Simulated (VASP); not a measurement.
The system is HgF2.

```
Hg F
1.0
     0.00000    2.77000    2.77000
     2.77000    0.00000    2.77000
     2.77000    2.77000    0.00000
Hg F
1 2
Direct
  0.00000 0.00000 0.00000
  0.25000 0.25000 0.25000
  0.75000 0.75000 0.75000
```

| Item | Value |
| --- | --- |
| Program | VASP 6.6.1 |
| Task | relaxation of cell and atoms |
| Functional | PBE |
| Dispersion | D3(BJ) |
| Potentials or basis | VASP PAW PBE potentials, release 64 (Hg, F) |
| Cutoff | 600 eV |
| k mesh | 8 × 8 × 8 |
| Occupations | gaussian, width 0.02 eV |
| Spin | no spin polarisation |

At the start: pressure 4.1 GPa; volume 14.17 Å³/atom.

Problem. Where does the relaxation end?

Solution. Over 3 steps the energy falls by 7.2 meV/atom and the volume is 14.75 Å³/atom (+4.1 %); space group Fm-3m (No. 225, to 0.05 Å).

The path:
| step | energy change (eV) | largest force (eV/Å) | pressure (GPa) | volume (Å³) |
| --- | --- | --- | --- | --- |
| 1 | 0.0000 | 0.0000 | 4.10 | 42.51 |
| 2 | -0.0198 | 0.0000 | -1.02 | 44.78 |
| 3 | -0.0215 | 0.0000 | 0.01 | 44.26 |

Final structure:
```
Hg F
1.0
     0.00000    2.80752    2.80752
     2.80752    0.00000    2.80752
     2.80752    2.80752    0.00000
Hg F
1 2
Cartesian
  0.0000 0.0000 0.0000
  1.4038 1.4038 1.4038
  4.2113 4.2113 4.2113
```

The PBE+D3(BJ) cell relaxation behind this (3 atoms in its input) took 43 s of wall time on one MPI rank of Intel Xeon Platinum 8488C (Sapphire Rapids). Launch command: `mpirun -np 1 vasp_std > vasp.out`. The host was shared with other jobs, which can slow a run.
